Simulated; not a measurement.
# MgCl2: a frozen normal mode

The task, for MgCl2: trace the energy along mode 6.

Method: DFT PBEsol, scalar-relativistic, plane waves, PAW.

## Step 1: The structure to begin with

Symmetry: P-3m1, No. 164, trigonal system. Conventional cell: a = 3.620 Å, b = 3.620 Å, c = 6.323 Å, α = 90.00°, β = 90.00°, γ = 120.00°. Around Mg (site symmetry -3m) lie 6 Cl at 2.50 Å. Cl (site symmetry 3m) is surrounded by 3 Mg at 2.50 Å.

Structure file:

```cif
data_structure
_symmetry_space_group_name_H-M 'P-3m1'
_symmetry_Int_Tables_number 164
_cell_length_a 3.6203
_cell_length_b 3.6203
_cell_length_c 6.3228
_cell_angle_alpha 90.000
_cell_angle_beta 90.000
_cell_angle_gamma 120.000
_cell_volume 71.77
loop_
_atom_site_label
_atom_site_type_symbol
_atom_site_symmetry_multiplicity
_atom_site_Wyckoff_symbol
_atom_site_fract_x
_atom_site_fract_y
_atom_site_fract_z
_atom_site_occupancy
Mg1 Mg 1 a 0.00000 0.00000 0.00000 1
Cl1 Cl 2 d 0.33333 0.66667 0.21671 1
```

This cell was relaxed beforehand with the same method: volume 23.92 Å³/atom, gap on the mesh 5.63 eV.

## Step 2: The reference cell

Reference values: F = -4039.2892 eV; pressure 0.01 GPa; largest force 0.001 eV/Å; gap on the mesh 5.63 eV. It was computed beforehand with the settings of the runs below.

## Step 3: The scan: a frozen normal mode

Mode 6 of the phonon run on this cell, counted from the lowest, is frozen in: each atom moves by x times its row below, so x is the largest displacement.

```
atom     ux     uy      uz
 Mg1  0.000  0.000   0.000
 Cl2  0.000  0.000   1.000
 Cl3  0.000  0.000  -1.000
```

## Step 4: x = -0.200 Å

Input file input.yaml:

```yaml
crystal:
  lattice:
    - [3.6202583896, 0.0, 0.0]
    - [-1.8101291948, 3.1352357337, 0.0]
    - [0.0, 0.0, 6.3227646835]
  atoms:
    - { symbol: Mg, position: [0.0, 0.0, 0.0] }
    - { symbol: Cl, position: [0.3333333333, 0.6666666667, 0.1850765842] }
    - { symbol: Cl, position: [0.6666666667, 0.3333333333, 0.8149234158] }
basis:
  ecutwfc: 420
kpoints:
  mp_grid: { grid: [9, 9, 4] }
hamiltonian:
  xc: pbesol
scf:
  occupations: { method: gaussian, width: 0.05 }
output:
  forces: true
  stress: true
  eigenvalues: true
```

Log (excerpt; [...] marks lines left out):

```text
[...]
Pseudopotentials: kind: paw
Pseudopotential: Mg, paw, valence charge 10, recommended cutoff 420 eV (normal), Mg.paw
Pseudopotential: Cl, paw, valence charge 7, recommended cutoff 420 eV (normal), Cl.paw
Functional definition: PBEsol
[...]
Crystal: 3 atoms, lattice volume = 71.766 Å³
Basis set: ecut = 420 eV, 1377 PW (Γ), exchange–correlation on 50×50×90 points (8 copies of the dense FFT grid, shifted against one another)
Bands: 16, of which v1, the nominal top of the filled ones, is band 12 counted from 1 (11 counted from 0)
Symmetry: 12 space group operations
Space group: P-3m1 (ITA 164), of the structure as read, at distance tolerance 4.2e-5 Å
k-points: 43 of 324
[...]
SCF iter   1: F=—  HF=-4038.988700 eV  |F-HF|=—  |Δ(HF+E_count)|=         —  Δρ=3.56e-3  dr2=1.07e-2  ethr=1.77e-3  ⟨swp⟩=6.9  Hψ=3959  notcnv=0
[...]
SCF iter   6: F=-4038.984323 eV  HF=-4038.984323 eV  |F-HF|=7.29e-8  |Δ(HF+E_count)|=   6.86e-7  Δρ=5.84e-6  dr2=2.16e-8  ethr=4.17e-10  ⟨swp⟩=7.0  Hψ=3330  notcnv=0
[...]
SCF converged after 6 iterations
Free energy (F): -4038.984323 eV
[...]
E sigma→0 (E₀):  -4038.984323 eV
Fermi energy:    4.332405 eV
[...]
--- Forces (eV/Å), atoms counted from 1 ---
  atom   1  Mg     0.00000000     0.00000000     0.00000000
  atom   2  Cl     0.00000000     0.00000000     1.59778192
  atom   3  Cl    -0.00000000    -0.00000000    -1.59778192
[...]
--- Stress (GPa, compression-positive) ---
        5.887687       0.000000      -0.000000
       -0.000000       5.887687       0.000000
       -0.000000       0.000000       8.283449
  P = ⅓ Tr σ = 6.6863 GPa (66.863 kbar)
--- Band table (eV; the first three rows and the last of 43) ---
  k-point 0: bands = ["-71.4021", "-38.3631", "-38.3435", "-38.3435", "-12.8955", "-11.6173", "-1.6128", "0.2052", "0.2052", "0.9376", "0.9376", "1.2790", "7.2371", "8.3099", "11.1037", "11.1037"]
[...]
```

It took 1.7 s on 1 thread of an x86-64 CPU, shared host; peak memory 0.4 GiB.

## Step 5: At x = 0.150 Å

input.yaml: that of step 4 with these lines changed.

```diff
@@ -7,4 +7,4 @@
     - { symbol: Mg, position: [0.0, 0.0, 0.0] }
-    - { symbol: Cl, position: [0.3333333333, 0.6666666667, 0.1850765842] }
-    - { symbol: Cl, position: [0.6666666667, 0.3333333333, 0.8149234158] }
+    - { symbol: Cl, position: [0.3333333333, 0.6666666667, 0.2404321157] }
+    - { symbol: Cl, position: [0.6666666667, 0.3333333333, 0.7595678843] }
 basis:
```

Log (excerpt; [...] marks lines left out):

```text
[...]
SCF converged after 6 iterations
Free energy (F): -4039.145430 eV
[...]
E sigma→0 (E₀):  -4039.145430 eV
Fermi energy:    3.906162 eV
[...]
--- Forces (eV/Å), atoms counted from 1 ---
  atom   1  Mg     0.00000000     0.00000000     0.00000000
  atom   2  Cl    -0.00000000     0.00000000    -0.92634875
  atom   3  Cl     0.00000000    -0.00000000     0.92634875
[...]
--- Stress (GPa, compression-positive) ---
       -2.374109       0.000000      -0.000000
        0.000000      -2.374109      -0.000000
       -0.000000       0.000000      -6.027822
  P = ⅓ Tr σ = -3.5920 GPa (-35.920 kbar)
--- Band table (eV; the first three rows and the last of 43) ---
  k-point 0: bands = ["-71.9690", "-38.9120", "-38.9120", "-38.9004", "-12.0600", "-11.4920", "-1.6666", "1.1118", "1.1118", "1.1894", "1.3993", "1.3993", "6.4127", "8.4958", "11.7840", "11.8404"]
[...]
```

Wall time 1.7 s (1 thread of an x86-64 CPU, shared host); peak memory 0.38 GiB.

## Step 6: At x = -0.100 Å

input.yaml: that of step 5 with these lines changed.

```diff
@@ -7,4 +7,4 @@
     - { symbol: Mg, position: [0.0, 0.0, 0.0] }
-    - { symbol: Cl, position: [0.3333333333, 0.6666666667, 0.2404321157] }
-    - { symbol: Cl, position: [0.6666666667, 0.3333333333, 0.7595678843] }
+    - { symbol: Cl, position: [0.3333333333, 0.6666666667, 0.2008924503] }
+    - { symbol: Cl, position: [0.6666666667, 0.3333333333, 0.7991075497] }
 basis:
```

Log (excerpt; [...] marks lines left out):

```text
[...]
SCF converged after 6 iterations
Free energy (F): -4039.216536 eV
[...]
E sigma→0 (E₀):  -4039.216536 eV
Fermi energy:    4.189314 eV
[...]
--- Forces (eV/Å), atoms counted from 1 ---
  atom   1  Mg    -0.00000000     0.00000000     0.00000000
  atom   2  Cl     0.00000000     0.00000000     0.74356018
  atom   3  Cl    -0.00000000    -0.00000000    -0.74356018
[...]
--- Stress (GPa, compression-positive) ---
        2.489901       0.000000      -0.000000
        0.000000       2.489901      -0.000000
       -0.000000       0.000000       4.173335
  P = ⅓ Tr σ = 3.0510 GPa (30.510 kbar)
--- Band table (eV; the first three rows and the last of 43) ---
  k-point 0: bands = ["-71.5331", "-38.4878", "-38.4733", "-38.4733", "-12.6238", "-11.6421", "-1.6454", "0.4915", "0.4915", "1.0351", "1.0351", "1.2371", "7.0750", "8.3038", "11.3094", "11.3094"]
[...]
```

It took 1.6 s on 1 thread of an x86-64 CPU, shared host; peak memory 0.39 GiB.

## Step 7: Point x = 0.050 Å

input.yaml: that of step 6 with these lines changed.

```diff
@@ -7,4 +7,4 @@
     - { symbol: Mg, position: [0.0, 0.0, 0.0] }
-    - { symbol: Cl, position: [0.3333333333, 0.6666666667, 0.2008924503] }
-    - { symbol: Cl, position: [0.6666666667, 0.3333333333, 0.7991075497] }
+    - { symbol: Cl, position: [0.3333333333, 0.6666666667, 0.2246162496] }
+    - { symbol: Cl, position: [0.6666666667, 0.3333333333, 0.7753837504] }
 basis:
```

Log (excerpt; [...] marks lines left out):

```text
[...]
SCF converged after 6 iterations
Free energy (F): -4039.272580 eV
[...]
E sigma→0 (E₀):  -4039.272580 eV
Fermi energy:    3.980605 eV
[...]
--- Forces (eV/Å), atoms counted from 1 ---
  atom   1  Mg    -0.00000000     0.00000000     0.00000000
  atom   2  Cl    -0.00000000     0.00000000    -0.33071824
  atom   3  Cl     0.00000000    -0.00000000     0.33071824
[...]
--- Stress (GPa, compression-positive) ---
       -0.957314       0.000000      -0.000000
        0.000000      -0.957314       0.000000
       -0.000000       0.000000      -2.029976
  P = ⅓ Tr σ = -1.3149 GPa (-13.149 kbar)
--- Band table (eV; the first three rows and the last of 43) ---
  k-point 0: bands = ["-71.7774", "-38.7189", "-38.7185", "-38.7185", "-12.2695", "-11.5853", "-1.6643", "0.8761", "0.8761", "1.1868", "1.2347", "1.2347", "6.7262", "8.3946", "11.6277", "11.6277"]
[...]
```

Run time: 1.6 s. Hardware: 1 thread of an x86-64 CPU, shared host; peak memory 0.4 GiB.

## Step 8: Point x = 0.200 Å

input.yaml: that of step 7 with these lines changed.

```diff
@@ -7,4 +7,4 @@
     - { symbol: Mg, position: [0.0, 0.0, 0.0] }
-    - { symbol: Cl, position: [0.3333333333, 0.6666666667, 0.2246162496] }
-    - { symbol: Cl, position: [0.6666666667, 0.3333333333, 0.7753837504] }
+    - { symbol: Cl, position: [0.3333333333, 0.6666666667, 0.2483400488] }
+    - { symbol: Cl, position: [0.6666666667, 0.3333333333, 0.7516599512] }
 basis:
```

Log (excerpt; [...] marks lines left out):

```text
[...]
Pseudopotentials: kind: paw
Pseudopotential: Mg, paw, valence charge 10, recommended cutoff 420 eV (normal), Mg.paw
Pseudopotential: Cl, paw, valence charge 7, recommended cutoff 420 eV (normal), Cl.paw
Functional definition: PBEsol
[...]
Crystal: 3 atoms, lattice volume = 71.766 Å³
Basis set: ecut = 420 eV, 1377 PW (Γ), exchange–correlation on 50×50×90 points (8 copies of the dense FFT grid, shifted against one another)
Bands: 16, of which v1, the nominal top of the filled ones, is band 12 counted from 1 (11 counted from 0)
Symmetry: 12 space group operations
Space group: P-3m1 (ITA 164), of the structure as read, at distance tolerance 4.2e-5 Å
k-points: 43 of 324
[...]
SCF iter   1: F=—  HF=-4039.043367 eV  |F-HF|=—  |Δ(HF+E_count)|=         —  Δρ=3.69e-3  dr2=1.36e-2  ethr=1.77e-3  ⟨swp⟩=7.6  Hψ=3820  notcnv=0
[...]
SCF iter   6: F=-4039.039273 eV  HF=-4039.039273 eV  |F-HF|=1.29e-8  |Δ(HF+E_count)|=   4.71e-7  Δρ=2.53e-6  dr2=5.02e-9  ethr=4.17e-10  ⟨swp⟩=5.1  Hψ=3006  notcnv=0
[...]
SCF converged after 6 iterations
Free energy (F): -4039.039273 eV
[...]
E sigma→0 (E₀):  -4039.039273 eV
Fermi energy:    3.861270 eV
[...]
--- Forces (eV/Å), atoms counted from 1 ---
  atom   1  Mg    -0.00000000    -0.00000000     0.00000000
  atom   2  Cl    -0.00000000     0.00000000    -1.19367980
  atom   3  Cl     0.00000000    -0.00000000     1.19367980
[...]
--- Stress (GPa, compression-positive) ---
       -2.864055       0.000000      -0.000000
        0.000000      -2.864055      -0.000000
       -0.000000       0.000000      -7.946618
  P = ⅓ Tr σ = -4.5582 GPa (-45.582 kbar)
--- Band table (eV; the first three rows and the last of 43) ---
  k-point 0: bands = ["-72.0714", "-39.0156", "-39.0156", "-38.9977", "-11.9621", "-11.4303", "-1.6660", "1.2057", "1.2247", "1.2247", "1.4902", "1.4902", "6.2320", "8.5546", "11.6244", "11.9458"]
[...]
```

It took 1.6 s on 1 thread of an x86-64 CPU, shared host; peak memory 0.4 GiB.

## Step 9: x = -0.150 Å

input.yaml: that of step 8 with these lines changed.

```diff
@@ -7,4 +7,4 @@
     - { symbol: Mg, position: [0.0, 0.0, 0.0] }
-    - { symbol: Cl, position: [0.3333333333, 0.6666666667, 0.2483400488] }
-    - { symbol: Cl, position: [0.6666666667, 0.3333333333, 0.7516599512] }
+    - { symbol: Cl, position: [0.3333333333, 0.6666666667, 0.1929845173] }
+    - { symbol: Cl, position: [0.6666666667, 0.3333333333, 0.8070154827] }
 basis:
```

Log (excerpt; [...] marks lines left out):

```text
[...]
SCF converged after 6 iterations
Free energy (F): -4039.121784 eV
[...]
E sigma→0 (E₀):  -4039.121784 eV
Fermi energy:    4.261927 eV
[...]
--- Forces (eV/Å), atoms counted from 1 ---
  atom   1  Mg     0.00000000     0.00000000     0.00000000
  atom   2  Cl     0.00000000     0.00000000     1.15624377
  atom   3  Cl    -0.00000000    -0.00000000    -1.15624377
[...]
--- Stress (GPa, compression-positive) ---
        4.064644       0.000000      -0.000000
        0.000000       4.064644      -0.000000
       -0.000000       0.000000       6.242097
  P = ⅓ Tr σ = 4.7905 GPa (47.905 kbar)
--- Band table (eV; the first three rows and the last of 43) ---
  k-point 0: bands = ["-71.4645", "-38.4226", "-38.4051", "-38.4051", "-12.7555", "-11.6365", "-1.6319", "0.3521", "0.3521", "0.9826", "0.9826", "1.2594", "7.1622", "8.2981", "11.2054", "11.2054"]
[...]
```

Wall time 1.6 s (1 thread of an x86-64 CPU, shared host); peak memory 0.39 GiB.

## Step 10: Point x = 0.100 Å

input.yaml: that of step 9 with these lines changed.

```diff
@@ -7,4 +7,4 @@
     - { symbol: Mg, position: [0.0, 0.0, 0.0] }
-    - { symbol: Cl, position: [0.3333333333, 0.6666666667, 0.1929845173] }
-    - { symbol: Cl, position: [0.6666666667, 0.3333333333, 0.8070154827] }
+    - { symbol: Cl, position: [0.3333333333, 0.6666666667, 0.2325241827] }
+    - { symbol: Cl, position: [0.6666666667, 0.3333333333, 0.7674758173] }
 basis:
```

Log (excerpt; [...] marks lines left out):

```text
[...]
Pseudopotentials: kind: paw
Pseudopotential: Mg, paw, valence charge 10, recommended cutoff 420 eV (normal), Mg.paw
Pseudopotential: Cl, paw, valence charge 7, recommended cutoff 420 eV (normal), Cl.paw
Functional definition: PBEsol
[...]
Crystal: 3 atoms, lattice volume = 71.766 Å³
Basis set: ecut = 420 eV, 1377 PW (Γ), exchange–correlation on 50×50×90 points (8 copies of the dense FFT grid, shifted against one another)
Bands: 16, of which v1, the nominal top of the filled ones, is band 12 counted from 1 (11 counted from 0)
Symmetry: 12 space group operations
Space group: P-3m1 (ITA 164), of the structure as read, at distance tolerance 4.2e-5 Å
k-points: 43 of 324
[...]
SCF iter   1: F=—  HF=-4039.228073 eV  |F-HF|=—  |Δ(HF+E_count)|=         —  Δρ=3.70e-3  dr2=1.33e-2  ethr=1.77e-3  ⟨swp⟩=7.4  Hψ=3840  notcnv=0
[...]
SCF iter   6: F=-4039.223887 eV  HF=-4039.223887 eV  |F-HF|=1.22e-8  |Δ(HF+E_count)|=   4.16e-7  Δρ=2.42e-6  dr2=5.28e-9  ethr=4.17e-10  ⟨swp⟩=5.5  Hψ=3024  notcnv=0
[...]
SCF converged after 6 iterations
Free energy (F): -4039.223887 eV
[...]
E sigma→0 (E₀):  -4039.223887 eV
Fermi energy:    3.946052 eV
[...]
--- Forces (eV/Å), atoms counted from 1 ---
  atom   1  Mg     0.00000000     0.00000000     0.00000000
  atom   2  Cl    -0.00000000     0.00000000    -0.63935957
  atom   3  Cl     0.00000000    -0.00000000     0.63935957
[...]
--- Stress (GPa, compression-positive) ---
       -1.743115       0.000000      -0.000000
        0.000000      -1.743115      -0.000000
       -0.000000       0.000000      -4.051161
  P = ⅓ Tr σ = -2.5125 GPa (-25.125 kbar)
--- Band table (eV; the first three rows and the last of 43) ---
  k-point 0: bands = ["-71.8707", "-38.8127", "-38.8127", "-38.8073", "-12.1624", "-11.5438", "-1.6661", "0.9957", "0.9957", "1.1834", "1.3140", "1.3140", "6.5778", "8.4421", "11.7343", "11.7343"]
[...]
```

Wall time 1.6 s (1 thread of an x86-64 CPU, shared host); peak memory 0.4 GiB.

## Step 11: x = -0.050 Å

input.yaml: that of step 10 with these lines changed.

```diff
@@ -7,4 +7,4 @@
     - { symbol: Mg, position: [0.0, 0.0, 0.0] }
-    - { symbol: Cl, position: [0.3333333333, 0.6666666667, 0.2325241827] }
-    - { symbol: Cl, position: [0.6666666667, 0.3333333333, 0.7674758173] }
+    - { symbol: Cl, position: [0.3333333333, 0.6666666667, 0.2088003834] }
+    - { symbol: Cl, position: [0.6666666667, 0.3333333333, 0.7911996166] }
 basis:
```

Log (excerpt; [...] marks lines left out):

```text
[...]
Pseudopotentials: kind: paw
Pseudopotential: Mg, paw, valence charge 10, recommended cutoff 420 eV (normal), Mg.paw
Pseudopotential: Cl, paw, valence charge 7, recommended cutoff 420 eV (normal), Cl.paw
Functional definition: PBEsol
[...]
Crystal: 3 atoms, lattice volume = 71.766 Å³
Basis set: ecut = 420 eV, 1377 PW (Γ), exchange–correlation on 50×50×90 points (8 copies of the dense FFT grid, shifted against one another)
Bands: 16, of which v1, the nominal top of the filled ones, is band 12 counted from 1 (11 counted from 0)
Symmetry: 12 space group operations
Space group: P-3m1 (ITA 164), of the structure as read, at distance tolerance 4.2e-5 Å
k-points: 43 of 324
[...]
SCF iter   1: F=—  HF=-4039.275767 eV  |F-HF|=—  |Δ(HF+E_count)|=         —  Δρ=3.68e-3  dr2=1.25e-2  ethr=1.77e-3  ⟨swp⟩=7.3  Hψ=3844  notcnv=0
[...]
SCF iter   6: F=-4039.271437 eV  HF=-4039.271437 eV  |F-HF|=3.34e-8  |Δ(HF+E_count)|=   6.06e-7  Δρ=3.27e-6  dr2=8.89e-9  ethr=4.17e-10  ⟨swp⟩=6.9  Hψ=3257  notcnv=0
[...]
SCF converged after 6 iterations
Free energy (F): -4039.271437 eV
[...]
E sigma→0 (E₀):  -4039.271437 eV
Fermi energy:    4.118945 eV
[...]
--- Forces (eV/Å), atoms counted from 1 ---
  atom   1  Mg     0.00000000     0.00000000     0.00000000
  atom   2  Cl     0.00000000     0.00000000     0.35905913
  atom   3  Cl    -0.00000000    -0.00000000    -0.35905913
[...]
--- Stress (GPa, compression-positive) ---
        1.141337       0.000000      -0.000000
        0.000000       1.141337       0.000000
       -0.000000       0.000000       2.095323
  P = ⅓ Tr σ = 1.4593 GPa (14.593 kbar)
--- Band table (eV; the first three rows and the last of 43) ---
  k-point 0: bands = ["-71.6082", "-38.5589", "-38.5483", "-38.5483", "-12.4995", "-11.6350", "-1.6547", "0.6247", "0.6247", "1.0949", "1.0949", "1.2157", "6.9739", "8.3235", "11.4148", "11.4148"]
[...]
```

Wall time 1.6 s (1 thread of an x86-64 CPU, shared host); peak memory 0.4 GiB.

## Step 12: At x = 0.175 Å

input.yaml: that of step 11 with these lines changed.

```diff
@@ -7,4 +7,4 @@
     - { symbol: Mg, position: [0.0, 0.0, 0.0] }
-    - { symbol: Cl, position: [0.3333333333, 0.6666666667, 0.2088003834] }
-    - { symbol: Cl, position: [0.6666666667, 0.3333333333, 0.7911996166] }
+    - { symbol: Cl, position: [0.3333333333, 0.6666666667, 0.2443860823] }
+    - { symbol: Cl, position: [0.6666666667, 0.3333333333, 0.7556139177] }
 basis:
```

Log (excerpt; [...] marks lines left out):

```text
[...]
SCF converged after 6 iterations
Free energy (F): -4039.095692 eV
[...]
E sigma→0 (E₀):  -4039.095692 eV
Fermi energy:    3.884325 eV
[...]
--- Forces (eV/Å), atoms counted from 1 ---
  atom   1  Mg     0.00000000    -0.00000000     0.00000000
  atom   2  Cl    -0.00000000     0.00000000    -1.06234075
  atom   3  Cl     0.00000000    -0.00000000     1.06234075
[...]
--- Stress (GPa, compression-positive) ---
       -2.635984       0.000000      -0.000000
        0.000000      -2.635984       0.000000
       -0.000000       0.000000      -6.995365
  P = ⅓ Tr σ = -4.0891 GPa (-40.891 kbar)
--- Band table (eV; the first three rows and the last of 43) ---
  k-point 0: bands = ["-72.0199", "-38.9635", "-38.9635", "-38.9487", "-12.0104", "-11.4624", "-1.6664", "1.1687", "1.1687", "1.1962", "1.4440", "1.4440", "6.3243", "8.5246", "11.7077", "11.8932"]
[...]
```

It took 2 s on 1 thread of an x86-64 CPU, shared host; peak memory 0.4 GiB.

## Step 13: Results of the scan

Collected from the runs (energy zero: the undisturbed cell):

```csv
x (Å),ΔE (meV/cell),force along the mode (eV/Å),pressure (GPa),gap on the mesh (eV)
-0.200,304.9,3.196,6.7,5.81
-0.150,167.5,2.312,4.8,5.80
-0.100,72.7,1.487,3.1,5.77
-0.050,17.8,0.718,1.5,5.71
0.000,0.0,0.003,0.0,5.63
0.050,16.7,-0.661,-1.3,5.49
0.100,65.4,-1.279,-2.5,5.26
0.150,143.8,-1.853,-3.6,5.01
0.175,193.6,-2.125,-4.1,4.88
0.200,250.0,-2.387,-4.6,4.74
```

## Step 14: Summary of results

```
                                          quantity     value
                   harmonic wavenumber of the mode  230 cm⁻¹
the same from the force at an amplitude of 0.050 Å  230 cm⁻¹
```

**Reading.** The force at the smallest amplitude gives 230 cm⁻¹ against 230 cm⁻¹ from the phonon run, so the curve is close to a parabola there. No sampled point lies below the undisturbed cell. The gap on the mesh stays between 4.74 and 5.81 eV. Layers here are held mostly by dispersion, which this level lacks, so their spacing and the stiffness across them are unreliable there.
